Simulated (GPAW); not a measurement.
Wanted: an ASE script for a GPAW 26.7.0 run.

```yaml
Task: single point
Functional: PBE
Potentials_or_basis: GPAW PAW data sets (gpaw-data 1.2.1)
Cutoff: 600 eV
Basis: pw
k_mesh: 8 × 8 × 8
Occupations: fermi-dirac, width 0.05 eV
Spin: no spin polarisation
Maxiter: 150
```

Crystal: AlAs.

```xyz
2
Lattice="0.0000 2.8304 2.8304 2.8304 0.0000 2.8304 2.8304 2.8304 0.0000" Properties=species:S:1:pos:R:3 pbc="T T T"
As    4.2456    4.2456    4.2456
Al    0.0000    0.0000    0.0000
```

The input as run:

run.py

```python
from ase import Atoms
from ase.dft.bandgap import bandgap
from ase.io import write
from ase.units import GPa
from gpaw import GPAW, PW

atoms = Atoms(['As', 'Al'],
              cell=[[0.0, 2.8304, 2.8304],
                    [2.8304, 0.0, 2.8304],
                    [2.8304, 2.8304, 0.0]],
              scaled_positions=[[0.75, 0.75, 0.75],
                                [0.0, 0.0, 0.0]],
              pbc=True)

calc = GPAW(mode=PW(600),
            xc='PBE',
            kpts={'size': (8, 8, 8), 'gamma': True},
            occupations={'name': 'fermi-dirac', 'width': 0.05},
            nbands=11,
            convergence={'density': 1e-05, 'energy': 1e-05},
            maxiter=150,
            txt='gpaw.txt')
atoms.calc = calc
energy = atoms.get_potential_energy()
forces = atoms.get_forces()
stress = atoms.get_stress()
calc.write('gs.gpw')
write('result.traj', atoms)
print(f'Energy: {energy:.6f} eV')
print('Forces (eV/A):')
print(forces.round(4))
print('Stress (GPa):', (stress / GPa).round(3))
print('Fermi level:', round(calc.get_fermi_level(), 4), 'eV')
print(f'Gap: {bandgap(calc)[0]:.4f} eV, direct: {bandgap(calc, direct=True)[0]:.4f} eV')
```

Potentials or basis: GPAW PAW data sets (gpaw-data 1.2.1), pw.

Run with:

```bash
$ OMP_NUM_THREADS=1 python run.py
```

Results of the run:

```
Pressure               : 2.9 GPa
Band gap on the k mesh : 1.43 eV, indirect (least direct gap 2.06 eV)
```

Wall time 5.8 s on 1 thread of Intel(R) Xeon(R) 6975P-C (Granite Rapids), with other jobs on the host, peak memory 0.15 GiB.
